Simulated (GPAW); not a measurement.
Wanted: an ASE script for a GPAW 26.7.0 run.

```yaml
Task: equation of state
Functional: vdW-DF
Potentials_or_basis: GPAW PAW data sets (gpaw-data 1.2.1)
Cutoff: 600 eV
Basis: pw
k_mesh: 8 × 8 × 8
Occupations: fermi-dirac, width 0.05 eV
Spin: no spin polarisation
Maxiter: 150
Eos_scales: "[0.94, 0.96, 0.98, 1.0, 1.02, 1.04, 1.06]"
```

AlAs:

```
As Al
1.0
     0.00000    2.83040    2.83040
     2.83040    0.00000    2.83040
     2.83040    2.83040    0.00000
As Al
1 1
Direct
  0.75000 0.75000 0.75000
  0.00000 0.00000 0.00000
```

One way to write it, as run:

run.py

```python
from ase import Atoms
from ase.eos import EquationOfState
from ase.io import Trajectory
from ase.units import GPa
from gpaw import GPAW, PW

atoms = Atoms(['As', 'Al'],
              cell=[[0.0, 2.8304, 2.8304],
                    [2.8304, 0.0, 2.8304],
                    [2.8304, 2.8304, 0.0]],
              scaled_positions=[[0.75, 0.75, 0.75],
                                [0.0, 0.0, 0.0]],
              pbc=True)

traj = Trajectory('eos.traj', 'w')
volumes, energies = [], []
for x in [0.94, 0.96, 0.98, 1.0, 1.02, 1.04, 1.06]:
    a = atoms.copy()
    a.set_cell(atoms.cell * x**(1 / 3), scale_atoms=True)
    calc = GPAW(mode=PW(600),
                xc={'name': 'vdW-DF', 'backend': 'libvdwxc'},
                kpts={'size': (8, 8, 8), 'gamma': True},
                occupations={'name': 'fermi-dirac', 'width': 0.05},
                nbands=11,
                convergence={'density': 1e-05, 'energy': 1e-05},
                maxiter=150,
                txt=f'eos-{x:.2f}.txt')
    a.calc = calc
    energies.append(a.get_potential_energy(force_consistent=True))
    volumes.append(a.get_volume())
    calc.write(f'eos-{x:.2f}.gpw')
    traj.write(a)
    print(f'{x:.2f} {volumes[-1]:10.4f} A^3 {energies[-1]:14.6f} eV', flush=True)

v0, e0, B = EquationOfState(volumes, energies, eos='birchmurnaghan').fit()
print(f'V0 = {v0:.4f} A^3, E0 = {e0:.6f} eV, B0 = {B / GPa:.2f} GPa')
```

Potentials or basis: GPAW PAW data sets (gpaw-data 1.2.1), pw.

Run with:

```console
$ OMP_NUM_THREADS=1 python run.py
```

Results of the run:

```json
{
  "Equilibrium volume": "24.41 Å³/atom (rough: see the caveat)",
  "Bulk modulus": "60 GPa (rough)"
}
```

Caveat: the minimum lies near or beyond the end of the volumes run; the PAW data sets were made with another functional, which shifts forces and pressure a little.

It took 44 s on 1 thread of Intel(R) Xeon(R) 6975P-C (Granite Rapids), on a shared host, peak memory 0.27 GiB.
